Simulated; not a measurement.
**InSb: Sn on an In site**

Theory: DFT PBE, scalar-relativistic, plane waves, PAW. Run with 420 eV cutoff, 3×3×3 k-mesh, Gaussian smearing of 0.10 eV, no spin polarisation.

Host crystal, relaxed:

```cif
data_structure
_symmetry_space_group_name_H-M 'P 1'
_symmetry_Int_Tables_number 1
_cell_length_a 4.6904
_cell_length_b 4.6904
_cell_length_c 4.6904
_cell_angle_alpha 60.000
_cell_angle_beta 60.000
_cell_angle_gamma 60.000
_cell_volume 72.96
loop_
_atom_site_label
_atom_site_type_symbol
_atom_site_fract_x
_atom_site_fract_y
_atom_site_fract_z
_atom_site_occupancy
In1 In 0.00000 0.00000 0.00000 1
Sb1 Sb 0.25000 0.25000 0.25000 1
```

Supercell of 32 atoms, rows in host cell vectors: 1 1 1; 1 -3 1; 1 1 -3. Atoms relax at the host's cell, keeping the symmetry that the supercell leaves at the site. The cell is small, so energies carry finite-size errors of tenths of an eV. The host is a metal. Atoms are taken from and returned to the elements' standard states.

A cell with an odd number of electrons and no spin polarisation is a metal by construction and may be lower with spin. Spin-orbit coupling is left out, which matters for the bands and energies of heavy elements.

Defect: Sn on an In site set at (0.000, 0.000, 0.000) of the host cell. Before relaxation its nearest neighbours are 4 Sb at 2.87 Å.

| charge | E_f at the valence band top (eV) | moment (μB) | largest move (Å) | atoms near the site |
| --- | --- | --- | --- | --- |
| 0 | 0.63 | 0.00 | 0.04 | 4 Sb at 2.91 Å |

Timing: 5 of the runs behind this took 6.6 s to 2.5 min of wall time each (median 31 s), on 1 to 4 threads of AMD EPYC 7B13 (Zen 3) or Intel Xeon Platinum 8259CL (Skylake/Cascade Lake), where recorded. For example: PBE single point, 50 s on 4 threads; PBE relaxation, 2.5 min on 4 threads. The times give a sense of scale, and aren't a controlled comparison. Some machines were shared, and the program was a development build.
